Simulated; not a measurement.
Crystal: ReSe2.

```
CELL_PARAMETERS angstrom
6.60650 0.00000 0.00000
-3.25054 5.88107 0.00000
-1.73319 -1.20207 6.38798
ATOMIC_POSITIONS crystal
Re 0.25260 0.69730 0.50570
Re 0.74740 0.30270 0.49430
Re 0.69620 0.69800 0.50630
Re 0.30380 0.30200 0.49370
Se 0.01070 0.87790 0.29110
Se 0.98930 0.12210 0.70890
Se 0.01700 0.63800 0.77800
Se 0.98300 0.36200 0.22200
Se 0.51250 0.64000 0.77720
Se 0.48750 0.36000 0.22280
Se 0.51070 0.87790 0.29110
Se 0.48930 0.12210 0.70890
```

* Program: an electronic-structure code
* Task: relaxation of cell and atoms
* Functional: PBE
* Dispersion: D4
* Potentials or basis: built-in PAW
* Cutoff: 420 eV (not typed: the program's choice for these potentials)
* k mesh: 5 × 5 × 4
* Occupations: fermi-dirac, width 0.05 eV
* Spin: no spin polarisation

At the start: volume 20.68 Å³/atom.

Q: Where does the relaxation end?

A: It ends after 10 steps and the volume is 20.43 Å³/atom (-1.2 %); space group P-1 (No. 2, to 0.05 Å).

The path:
```tsv
step	energy change (eV)	largest force (eV/Å)	volume (Å³)
1	0.0000	2.9650	248.19
2	-1.0716	1.0058	246.36
3	-1.1924	0.2814	246.42
4	-1.2079	0.1923	244.98
5	-1.2143	0.0559	245.48
6	-1.2159	0.0180	245.06
7	-1.2163	0.0135	245.30
8	-1.2166	0.0205	245.11
9	-1.2167	0.0067	245.21
10	-1.2160	0.0071	245.21
```

Final structure:
```xyz
12
Lattice="6.6059 -0.0650 0.0597 -3.3081 5.9106 -0.2845 -1.6634 -1.4616 6.3639" Properties=species:S:1:pos:R:3 pbc="T T T"
Re   -1.4440    3.2834    3.0631
Re    3.0783    1.1006    3.0761
Re    1.4255    3.4139    3.0398
Re    0.2088    0.9702    3.0994
Se   -3.2304    4.5473    1.6812
Se    4.8647   -0.1633    4.4580
Se   -3.3706    2.9410    4.6854
Se    5.0049    1.4431    1.4538
Se    0.0396    2.6230    4.9398
Se    1.5947    1.7611    1.1994
Se   -0.0823    4.7099    1.5244
Se    1.7166   -0.3259    4.6148
```

Caveat: the plane-wave basis is chosen anew once the cell has moved, so the energies of steps on either side of that aren't comparable.

Time and hardware: the PBE+D4 cell relaxation behind this (12 atoms in its input) took 8 min of wall time on 4 threads of Intel Xeon at 2.5 GHz (Skylake/Cascade Lake), with a peak memory of 1.5 GiB. Launch command: `dft run input.yaml --threads 4 --pin off --max-ram 11264MiB --backend cpu --events-out ev --progress --plain --runs-dir out`. The host was shared with other jobs. The program was a development build.
